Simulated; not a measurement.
This script for a single point of CaCdC₂O₆, space group R-3 with the program's Python interface holds a mistake.

`scf.py`:
```python
# -*- coding: utf-8 -*-
import json

import dft as az
import numpy as np


def main():
    cell = (
        az.Lattice.of([2.52031, 1.4551, 5.62552], [-2.52031, 1.4551, 5.62552], [0.0, -2.9102, 5.62552])
        .atom('Ca', [0.0, 0.0, 0.0])
        .atom('Cd', [0.0, 0.0, 0.43828])
        .atom('C', [0.0, 0.0, 0.67671])
        .atom('C', [0.0, 0.0, 0.19985])
        .atom('O', [0.35313, 0.78061, 0.04116])
        .atom('O', [0.86549, 0.6699, 0.04116])
        .atom('O', [0.78138, 0.54949, 0.04116])
        .atom('O', [0.64687, 0.21939, 0.83541])
        .atom('O', [0.13451, 0.3301, 0.83541])
        .atom('O', [0.21862, 0.45051, 0.83541])
    )

    calc = cell.calculation()
    calc = calc.functional(az.Functional.PBE)
    calc = calc.pseudopotentials('paw')
    calc = calc.basis(35 * az.Ry)
    calc = calc.kpoints(mesh=(4, 4, 4))
    calc = calc.occupations('Fixed')
    calc = calc.scf(max_iterations=80)
    calc = calc.band_table()
    calc = calc.stress()
    def show(event):
        row = event['data']
        if event['event'] == 'scf_iter' and row.get('free_energy_ev') is not None:
            print(f'  iteration {row["iter"]:3d}  F = {row["free_energy_ev"]:.6f} eV  residual {row["dr2_ev"]:.2e}')


    res = calc.session().plan().execute(on_event=show)
    r = res.report

    print(f'free energy      {r["free_energy_ev"]:.5f} eV')
    print(f'per atom         {r["free_energy_ev"] / len(res.lattice.sites):.5f} eV')
    print(f'SCF iterations   {r["n_iterations"]}  (converged: {r["converged"]})')

    keep = ['free_energy_ev', 'energy_sigma0_ev', 'fermi_energy_ev', 'n_iterations', 'converged', 'magnetization_mub', 'n_kpoints']
    with open('cacdc2o6.json', 'w') as handle:
        json.dump({key: r[key] for key in keep}, handle, indent=1)

    print('band  energy (eV)  occupation, at k =', r['kpoints_frac'][0])
    for band, (e, occ) in enumerate(zip(r['eigenvalues_ev'][0], r['occupations'][0]), start=1):
        print(f'{band:4d} {e:12.4f} {occ:9.4f}')

    stress = np.array(r['stress_gpa'])
    print(f'pressure {np.trace(stress) / 3:.3f} GPa')
    print(np.round(stress, 3) + 0.0)


if __name__ == '__main__':
    main()
```

```console
$ python scf.py
RunWarning: iter 2: σ=0 fill of 37 bands saw a band overlap (occupied 6.8523 eV > unoccupied 6.8116 eV) — on an unconverged iterate often a transient of an unconverged empty band; one that stands at the close is told there (band_overlap_at_count); if the run [...]
  iteration  15  F = -13928.545867 eV  residual 4.78e-08
RunWarning: the bands overlap at the fill by count (37 filled at each k-point of a channel): the highest filled level, 6.927815 eV at k-index 5, stands 0.0493 eV over the lowest empty one, 6.878506 eV at k-index 11, so that a fill of the lowest levels lies [...]
free energy      -13928.54587 eV
per atom         -1392.85459 eV
SCF iterations   15  (converged: True)
band  energy (eV)  occupation, at k = [0.0, 0.0, 0.0]
   1     -98.0922    2.0000
   2     -60.2773    2.0000
   3     -58.7761    2.0000
   4     -58.7100    2.0000
   5     -34.2300    2.0000
   6     -23.0106    2.0000
   7     -20.0216    2.0000
   8     -18.1652    2.0000
   9     -15.4738    2.0000
  10     -14.0809    2.0000
  11     -12.2275    2.0000
  12     -10.4613    2.0000
  13      -9.5749    2.0000
  14      -9.0561    2.0000
  15      -7.3309    2.0000
  16      -5.7635    2.0000
  17      -5.1969    2.0000
  18      -4.5616    2.0000
  19      -3.8960    2.0000
  20      -3.3654    2.0000
  21      -3.1174    2.0000
  22      -2.3838    2.0000
  23      -1.8728    2.0000
  24      -0.7428    2.0000
  25      -0.4562    2.0000
  26      -0.3720    2.0000
  27       1.8206    2.0000
  28       2.7049    2.0000
  29       2.9603    2.0000
  30       3.2067    2.0000
  31       3.4335    2.0000
  32       3.7725    2.0000
  33       4.2224    2.0000
  34       4.7911    2.0000
  35       5.0673    2.0000
  36       6.1810    2.0000
  37       6.8309    2.0000
  38       7.0847    0.0000
  39       8.4591    0.0000
  40       9.5262    0.0000
  41       9.7137    0.0000
  42      10.5509    0.0000
  43      11.8808    0.0000
  44      13.1847    0.0000
  45      13.5714    0.0000
  46      13.9080    0.0000
  47      14.2674    0.0000
pressure 90.007 GPa
[[ 41.461  -1.647  11.634]
 [ -1.647  65.408 -60.112]
 [ 11.634 -60.112 163.152]]
```
(Warnings from the package without file and line, shortened, repeats left out.)

No error stopped it. What is wrong with the input all the same?

The fault: Cartesian positions are read as fractions. The cap on steps that the faulty run carried goes too. The change:

```diff
--- before
+++ after
@@ -11,11 +11,11 @@
         .atom('Ca', [0.0, 0.0, 0.0])
-        .atom('Cd', [0.0, 0.0, 0.43828])
-        .atom('C', [0.0, 0.0, 0.67671])
-        .atom('C', [0.0, 0.0, 0.19985])
-        .atom('O', [0.35313, 0.78061, 0.04116])
-        .atom('O', [0.86549, 0.6699, 0.04116])
-        .atom('O', [0.78138, 0.54949, 0.04116])
-        .atom('O', [0.64687, 0.21939, 0.83541])
-        .atom('O', [0.13451, 0.3301, 0.83541])
-        .atom('O', [0.21862, 0.45051, 0.83541])
+        .atom('Cd', [0.5, 0.5, 0.5])
+        .atom('C', [0.75114, 0.75114, 0.75114])
+        .atom('C', [0.24886, 0.24886, 0.24886])
+        .atom('O', [0.49284, 0.7495, 0.00931])
+        .atom('O', [0.7495, 0.00931, 0.49284])
+        .atom('O', [0.00931, 0.49284, 0.7495])
+        .atom('O', [0.50716, 0.2505, 0.99069])
+        .atom('O', [0.2505, 0.99069, 0.50716])
+        .atom('O', [0.99069, 0.50716, 0.2505])
     )
@@ -28,3 +28,2 @@
     calc = calc.occupations('Fixed')
-    calc = calc.scf(max_iterations=80)
     calc = calc.band_table()
```

After the fix:

```console
$ python scf.py
  iteration   6  F = -13981.175703 eV  residual 4.31e-08
free energy      -13981.17570 eV
per atom         -1398.11757 eV
SCF iterations   6  (converged: True)
band  energy (eV)  occupation, at k = [0.0, 0.0, 0.0]
   1     -94.7956    2.0000
   2     -55.9020    2.0000
   3     -55.9020    2.0000
   4     -55.8719    2.0000
   5     -32.7568    2.0000
   6     -16.2722    2.0000
   7     -16.1609    2.0000
   8     -14.0912    2.0000
   9     -14.0912    2.0000
  10     -13.6850    2.0000
  11     -13.1373    2.0000
  12     -13.1373    2.0000
  13     -12.7378    2.0000
  14     -12.7378    2.0000
  15      -2.8468    2.0000
  16      -2.4919    2.0000
  17      -1.7852    2.0000
  18      -1.7852    2.0000
  19      -1.3711    2.0000
  20      -0.9142    2.0000
  21      -0.9142    2.0000
  22      -0.6673    2.0000
  23      -0.6673    2.0000
  24      -0.2960    2.0000
  25       0.3615    2.0000
  26       0.3615    2.0000
  27       0.4890    2.0000
  28       3.5115    2.0000
  29       3.5115    2.0000
  30       3.5248    2.0000
  31       3.5248    2.0000
  32       4.1123    2.0000
  33       4.1396    2.0000
  34       4.1396    2.0000
  35       4.4082    2.0000
  36       4.4082    2.0000
  37       4.7484    2.0000
  38       8.7679    0.0000
  39      10.6746    0.0000
  40      10.8333    0.0000
  41      12.3702    0.0000
  42      12.3702    0.0000
  43      12.7993    0.0000
  44      13.9084    0.0000
  45      14.2070    0.0000
pressure -1.417 GPa
[[-2.13   0.     0.   ]
 [ 0.    -2.13   0.   ]
 [ 0.     0.     0.009]]
```

It writes `cacdc2o6.json`:
```json
{
 "free_energy_ev": -13981.175703049677,
 "energy_sigma0_ev": -13981.175703049677,
 "fermi_energy_ev": 5.436853604436254,
 "n_iterations": 6,
 "converged": true,
 "magnetization_mub": 0.0,
 "n_kpoints": 14
}
```

Absolute energies stand on the zero of these potentials, so only differences at equal settings mean something. Pressure is positive in compression. The structure comes from a database of computed cells and needn't be a stable or known phase. Gaps and levels are Kohn-Sham values on a finite set of k-points, without spin-orbit coupling.

(A comment or docstring line of the script was reworded after the run, the code is as it ran; lines on the test bed's own set-up are left out of the output.)

Time and hardware: 4 timed runs behind this (inputs of 10 atoms) took 3.4 to 19 s of wall time each, on one thread (processor not recorded). The program was a development build.
